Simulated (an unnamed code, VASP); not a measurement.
One calculation of HgSe, two programs

The input INCAR:

```
PREC = Accurate
ENCUT = 520
EDIFF = 1E-7
ISMEAR = -1
SIGMA = 0.05
LREAL = F
LASPH = T
NELM = 60
ALGO = Normal
ISIF = 2
LWAVE = F
LCHARG = F
GGA = PE
NBANDS = 16
```

The input KPOINTS:

```
Automatic mesh
0
Gamma
  8 8 8
```

File POSCAR:

```
HgSe
1.0
    0.0000000000      2.8851173723      2.8851173723
    2.8851173723      0.0000000000      2.8851173723
    2.8851173723      2.8851173723      0.0000000000
Hg Se
1 1
Direct
    0.0000000000      0.0000000000      0.0000000000
    0.5000000000      0.5000000000      0.5000000000
```

The input input.yaml:

```yaml
crystal:
  lattice:
    - [0.0, 2.8851173723, 2.8851173723]
    - [2.8851173723, 0.0, 2.8851173723]
    - [2.8851173723, 2.8851173723, 0.0]
  atoms:
    - { symbol: Hg, position: [0.0, 0.0, 0.0] }
    - { symbol: Se, position: [0.5, 0.5, 0.5] }
hamiltonian:
  xc: pbe
  pseudopotentials: { kind: paw }
kpoints:
  mp_grid: { grid: [8, 8, 8] }
scf:
  occupations: { method: fermi_dirac, width: 0.05 }
output:
  forces: true
  stress: true
  eigenvalues: true
```

Change from the starting cell: volume scaled by 0.98.

Alike in both runs: task single point; functional PBE; k mesh 8 × 8 × 8; occupations fermi-dirac, width 0.05 eV; no spin polarisation.

|  | VASP | unnamed code |
| --- | --- | --- |
| version | VASP 6.6.1 | unnamed code |
| potentials or method | VASP PAW PBE potentials, release 64 (Hg, Se) | unnamed-code PAW |
| plane-wave cutoff (eV) | 520 | 420 |
| valence electrons in the cell | 18 | 36 |

The unnamed code gave:

* gap on the k mesh at the Fermi level (eV): none
* pressure (GPa): 0.8

Q: Estimate VASP's values.

A: gap on the k mesh at the Fermi level (eV): none; pressure (GPa): 1.1.

A gap of «none» marks a metal or a gap that the smearing closes. The functional is the same, so the differences come from potentials, cutoffs and numerics. The two sets of potentials don't hold the same shells in valence.

The runs have no spin-orbit coupling, so splittings on Hg are missing.

Cost of the runs:

|  | VASP | unnamed code |
| --- | --- | --- |
| wall time | not given | 1.1 s |
| run on | 1 core | 2 threads |
| processor | Intel Xeon Platinum 8488C (Sapphire Rapids) | Intel Xeon Platinum 8488C (Sapphire Rapids) |
| launch command | `mpirun -np 1 vasp_std > vasp.out` | `dft run input.yaml --threads 2 --pin off --max-ram 5120MiB --backend cpu --events-out ev --progress --plain --runs-dir out` |

Each run was timed once on a shared host, so it is rough. A run may also have computed things that aren't shown. The unnamed code was a development build. These times show the scale of the cost.
